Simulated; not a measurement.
Mg2Si: elastic constants from stress and strain

```
CELL_PARAMETERS angstrom
0.00000 3.19500 3.19500
3.19500 0.00000 3.19500
3.19500 3.19500 0.00000
ATOMIC_POSITIONS crystal
Mg 0.25000 0.25000 0.25000
Mg 0.75000 0.75000 0.75000
Si 0.00000 0.00000 0.00000
```

Atom numbers follow the list: Mg1, Mg2, Si3.

Conventional cell: a = 6.390 Å, b = 6.390 Å, c = 6.390 Å, α = 90.00°, β = 90.00°, γ = 90.00°. Mg (atom 1) has 4 Si at 2.77 Å as nearest neighbours. Si (atom 3) is surrounded by 8 Mg at 2.77 Å.

The cell is COD entry 9009039, as deposited and not checked against the literature; nothing was relaxed. It differs from other determinations.

Computed with an electronic-structure code, DFT, PBE, all-electron LAPW, scalar-relativistic.

The runs use a Γ-centred 9×9×9 k mesh, Fermi–Dirac smearing of 0.05 eV, basis error target 0.5 meV/atom, no spin polarisation.

The unstrained cell is at -0.65 GPa. Large strains and very small stresses are left out. Each strain is applied once, with fractional coordinates held (clamped ions), and σ below is the change of stress, positive in tension. One finite strain gives stress–strain coefficients at this pressure with an error of the order of the strain times third-order constants, a few per cent for each per cent of strain.

Q: Estimate the stiffness probed by this change, and the stress that it gives: equal xy, yz and zx engineering shear strains of -1 %.

A: σxy = -0.46 GPa and γxy = 2εxy = -0.0100, so C44 (clamped ions) = σxy/γxy = 46 GPa.

Q: With equal xy, yz and zx engineering shear strains of +1 %, the run gives σxy = 0.44 GPa and γxy = 2εxy = 0.0100. Which stiffness follows?

A: C44 (clamped ions) = σxy/γxy = 44 GPa.

Q: The two estimates of C44 (clamped ions) differ. Why, and which value is best?

A: Finite strains add third-order terms, which change sign with the strain; interpolating the two linearly to zero strain gives 45 GPa, the better value.

Time and hardware: 3 timed runs behind this (inputs of 3 atoms) took 7.5 to 16 s of wall time each, on one thread of various Arm Neoverse and Intel Xeon processors. Launch command: `dft run input.yaml --threads 1 --pin off --max-ram 4096MiB --backend cpu --events-out ev --progress --plain --runs-dir out`. The hosts were shared with other jobs. The program was a development build.
